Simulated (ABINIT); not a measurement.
# MoN2 (C2/m) in ABINIT: reference runs, part 3 of 3

ABINIT 10.8.3 (patched build).

### 4 Single point, PBE (atoms moved at random, drawn with an rms of 0.05 Å)

Input file run.abi:

```
# Pseudopotentials
pp_dirpath "./"
pseudos "Mo.GGA_PBE-JTH.xml, N.GGA_PBE-JTH.xml"

# Structure
acell 5.6809556545 5.6809556545 4.185254842 Angstrom
rprim
     0.9443317861    -0.3289946470     0.0000000000
     0.9443317861     0.3289946470     0.0000000000
    -0.3788925788     0.0000000000     0.9254406592
ntypat 2
znucl 42 7
natom 6
typat 1 1 2 2 2 2
xred
     0.6175170000     0.6197990000     0.3131790000
     0.3747530000     0.3902020000     0.6900810000
     0.5738190000     0.5931140000     0.8443410000
     0.4143360000     0.4189390000     0.1685950000
     0.8270930000     0.8346600000     0.5510410000
     0.1616580000     0.1773720000     0.4607350000
chkprim 0
chksymtnons 0
tolsym 1.0e-6

# Plane-wave basis
ecut 26.0
pawecutdg 48.0
pawxcdev 0

# k points
kptopt 1
ngkpt 8 8 7
nshiftk 1
shiftk 0.0 0.0 0.0

# Exchange and correlation
ixc 11

# Bands and occupations
nband 29
occopt 3
tsmear 0.05 eV

# SCF cycle
nstep 100
tolvrs 1.0e-9

# Output
iomode 3
prtwf 0
prtden 0
prteig 0
prtebands 0
enunit 2
```

Potentials or basis: JTH PAW PBE v2.0.

Run with:

```console
$ mpirun --bind-to none -np 4 abinit run.abi > log 2>&1
```

run.abo:

```text
.Version 10.8.3 of ABINIT
 Symmetries : space group P1 (#  1); Bravais aP (primitive triclinic)
================================================================================
 Values of the parameters that define the memory need of the present run
     intxc =       0    ionmov =       0      iscf =      17    lmnmax =      18
     lnmax =       6     mgfft =      50  mpssoang =       3    mqgrid =    3001
     natom =       6  nloc_mem =       2    nspden =       1   nspinor =       1
    nsppol =       1      nsym =       1    n1xccc =       1    ntypat =       2
    occopt =       3   xclevel =       2
       mpw =        3342          nfft =      100000          nkpt =         226
Pmy_natom=         2
 PAW method is used; the additional fine FFT grid is defined by:
   mgfftf=        72    nfftf =    259200
================================================================================
================================================================================

--------------------------------------------------------------------------------
------------- Echo of variables that govern the present computation ------------
--------------------------------------------------------------------------------
 -outvars: echo values of preprocessed input variables --------
            acell      1.0735450320E+01  1.0735450320E+01  7.9089854185E+00 Bohr
              amu      9.59400000E+01  1.40067400E+01
          chkprim           0
      chksymtnons           0
             ecut      2.60000000E+01 Hartree
           enunit           2
                       outvar_i_n : Printing only first  50 k-points.
              ixc          11
                       outvar_i_n : Printing only first  50 k-points.
         kptrlatt        8    0    0      0    8    0      0    0    7
          kptrlen      5.53628979E+01
            natom           6
            nband          29
            ngfft          50      50      40
          ngfftdg          72      72      50
             nkpt         226
            nstep         100
             nsym           1
           ntypat           2
                       prtocc : prtvol=0, do not print more k-points.
           occopt           3
        pawecutdg      4.80000000E+01 Hartree
         pawxcdev           0
           prtden           0
        prtebands           0
           prteig           0
            prtwf           0
            rprim      9.4433178610E-01 -3.2899464700E-01  0.0000000000E+00
                       9.4433178610E-01  3.2899464700E-01  0.0000000000E+00
                      -3.7889257880E-01  0.0000000000E+00  9.2544065920E-01
          spgroup           1
           tolsym      1.00000000E-06
           tolvrs      1.00000000E-09
           tsmear      1.83746611E-03 Hartree
            typat      1  1  2  2  2  2
           useylm           1
                       outvars : Printing only first  50 k-points.
           xangst      6.1412104490E+00  4.2650671284E-03  1.2130064687E+00
                       3.0094552164E+00  2.8874242799E-02  2.6728251795E+00
                       4.9213297607E+00  3.6062432183E-02  3.2703057828E+00
                       4.2029246810E+00  8.6030254128E-03  6.5300299696E-01
                       8.0409980731E+00  1.4142753269E-02  2.1342947564E+00
                       1.0881805591E+00  2.9369528859E-02  1.7845211056E+00
            xcart      1.1605205830E+01  8.0598087813E-03  2.2922500147E+00
                       5.6870461472E+00  5.4564410983E-02  5.0509075718E+00
                       9.2999654231E+00  6.8148120261E-02  6.1799822775E+00
                       7.9423765749E+00  1.6257361884E-02  1.2339968236E+00
                       1.5195284137E+01  2.6725930345E-02  4.0332325615E+00
                       2.0563632323E+00  5.5500365990E-02  3.3722561555E+00
             xred      6.1751700000E-01  6.1979900000E-01  3.1317900000E-01
                       3.7475300000E-01  3.9020200000E-01  6.9008100000E-01
[... 183 lines left out ...]
    3     -0.16136933842389    -0.06555679478756     0.68517803681927
    4      0.58354732961437     0.04132762288655    -0.98802576868077
    5      0.24856866990847     0.13780738390535     0.52669683917833
    6     -0.14594656381252    -0.14292027655606    -0.50058136381395
 frms,max,avg= 4.5188721E-01 9.8802577E-01   6.231E-04  5.564E-04 -1.483E-04 e/A
 length scales= 10.735450320432 10.735450320432  7.908985418509 bohr
              =  5.680955654500  5.680955654500  4.185254842000 angstroms
 Fermi (or HOMO) energy (hartree) =   0.23241   Average Vxc (hartree)=  -0.39006
 Eigenvalues (hartree) for nkpt= 226  k points:
 kpt#   1, nband= 29, wtk=  0.00223, kpt=  0.0000  0.0000  0.0000 (reduced coord)
  -2.04619   -2.04342   -1.10715   -1.09181   -1.09089   -1.09054   -1.08834   -1.08688
  -0.32033   -0.27678   -0.26033   -0.24590    0.01911    0.04318    0.06800    0.08724
   0.10615    0.11073    0.13508    0.16491    0.16737    0.18112    0.20660    0.20878
   0.24080    0.28611    0.30259    0.32179    0.37603
      occupation numbers for kpt#   1
   2.00000    2.00000    2.00000    2.00000    2.00000    2.00000    2.00000    2.00000
   2.00000    2.00000    2.00000    2.00000    2.00000    2.00000    2.00000    2.00000
   2.00000    2.00000    2.00000    2.00000    2.00000    2.00000    2.00000    1.99999
   0.02057    0.00000    0.00000    0.00000    0.00000
 prteigrs : prtvol=0 or 1, do not print more k-points.

 Fermi (or HOMO) energy (eV) =   6.32408   Average Vxc (eV)= -10.61413
 Eigenvalues (   eV  ) for nkpt= 226  k points:
 kpt#   1, nband= 29, wtk=  0.00223, kpt=  0.0000  0.0000  0.0000 (reduced coord)
 -55.67956  -55.60440  -30.12711  -29.70972  -29.68467  -29.67519  -29.61525  -29.57547
  -8.71659   -7.53160   -7.08383   -6.69124    0.52004    1.17500    1.85036    2.37399
   2.88845    3.01302    3.67569    4.48743    4.55442    4.92865    5.62176    5.68122
   6.55242    7.78534    8.23383    8.75624   10.23234
 prteigrs : prtvol=0 or 1, do not print more k-points.

--- !EnergyTerms
iteration_state     : {dtset: 1, }
comment             : Components of total free energy in Hartree
kinetic             :  4.21522553732033E+01
hartree             :  4.62346834778431E+01
xc                  : -1.83132416783831E+01
Ewald energy        : -1.26398646974043E+02
psp_core            :  6.20779209524883E+00
local_psp           : -1.49520110534076E+02
PAW spherical_terms :  2.18512883564531E+01
internal            : -1.77785979883754E+02
'-kT*entropy'       : -3.67824143218563E-04
total_energy        : -1.77786347707897E+02
total_energy_eV     : -4.83781297674187E+03
...

--- !EnergyTermsDC
iteration_state     : {dtset: 1, }
comment             : '"Double-counting" decomposition of free energy'
band_energy         : -2.07086726800492E+01
Ewald energy        : -1.26398646974043E+02
psp_core            :  6.20779209524883E+00
xc_dc               : -4.20229908342696E+01
PAW spherical_terms :  5.13653920146894E+00
internal            : -1.77785979191644E+02
'-kT*entropy'       : -3.67824143218563E-04
total_energy_dc     : -1.77786347015787E+02
total_energy_dc_eV  : -4.83781295790859E+03
...

--- !EnergyTermsWithPAWCore
iteration_state     : {dtset: 1, }
comment             : 'Components of total free energy, including PAW core contributions'
Total energy        : -8.31706043490209E+03
Total energy DC     : -8.31706043420997E+03
Total energy (eV)   : -2.26318743925287E+05
Total energy DC (eV): -2.26318743906454E+05
...

 Cartesian components of stress tensor (hartree/bohr^3)
  sigma(1 1)=  8.72932549E-05  sigma(3 2)= -1.78848855E-05
  sigma(2 2)=  1.35409914E-04  sigma(3 1)= -3.89418210E-05
  sigma(3 3)=  3.09192890E-04  sigma(2 1)= -1.11967377E-05

-Cartesian components of stress tensor (GPa)         [Pressure= -5.2163E+00 GPa]
- sigma(1 1)=  2.56825623E+00  sigma(3 2)= -5.26191499E-01
- sigma(2 2)=  3.98389722E+00  sigma(3 1)= -1.14570793E+00
- sigma(3 3)=  9.09676890E+00  sigma(2 1)= -3.29419396E-01

== END DATASET(S) ==============================================================
================================================================================

 -outvars: echo values of variables after computation  --------
            acell      1.0735450320E+01  1.0735450320E+01  7.9089854185E+00 Bohr
           etotal     -1.7778634702E+02
            fcart     -6.1684804811E-03 -2.0609964967E-05 -1.1224117488E-02
                      -4.0372565242E-03  5.9122227155E-04  1.6605703058E-02
                      -3.1381340003E-03 -1.2748766816E-03  1.3324591367E-02
                       1.1348188781E-02  8.0369430649E-04 -1.9214042074E-02
                       4.8338910110E-03  2.6799269375E-03  1.0242622762E-02
                      -2.8382087862E-03 -2.7793568690E-03 -9.7347576253E-03
            rprim      9.4433178610E-01 -3.2899464700E-01  0.0000000000E+00
                       9.4433178610E-01  3.2899464700E-01  0.0000000000E+00
                      -3.7889257880E-01  0.0000000000E+00  9.2544065920E-01
           strten      8.7293254940E-05  1.3540991429E-04  3.0919289041E-04
                      -1.7884885543E-05 -3.8941820981E-05 -1.1196737678E-05
           xangst      6.1412104490E+00  4.2650671284E-03  1.2130064687E+00
                       3.0094552164E+00  2.8874242799E-02  2.6728251795E+00
                       4.9213297607E+00  3.6062432183E-02  3.2703057828E+00
                       4.2029246810E+00  8.6030254128E-03  6.5300299696E-01
                       8.0409980731E+00  1.4142753269E-02  2.1342947564E+00
                       1.0881805591E+00  2.9369528859E-02  1.7845211056E+00
             xred      6.1751700000E-01  6.1979900000E-01  3.1317900000E-01
                       3.7475300000E-01  3.9020200000E-01  6.9008100000E-01
                       5.7381900000E-01  5.9311400000E-01  8.4434100000E-01
                       4.1433600000E-01  4.1893900000E-01  1.6859500000E-01
                       8.2709300000E-01  8.3466000000E-01  5.5104100000E-01
                       1.6165800000E-01  1.7737200000E-01  4.6073500000E-01
 Calculation completed.
```

It took 11 min on 4 MPI ranks of Arm Neoverse N1, shared host; peak memory 1.2 GiB.

What came out:

```
Free energy                                           : -4837.8130 eV
Pressure                                              : -5.2 GPa
Largest force                                         : 1.148 eV/Å
Band gap on the k mesh                                : none (metal or under the smearing width)
Valence electrons inside the program's atomic spheres : Mo 11.26, 11.23; N 2.55, 2.54, 2.56
```

Forces in eV/Å, atoms in the order of the input:
```
Mo  -0.317 -0.001 -0.577
Mo  -0.208  0.030  0.854
N   -0.161 -0.066  0.685
N    0.584  0.041 -0.988
N    0.249  0.138  0.527
N   -0.146 -0.143 -0.501
```

Stress tensor (GPa, compression positive):
```
-2.57  0.33  1.15
 0.33 -3.98  0.53
 1.15  0.53 -9.10
```
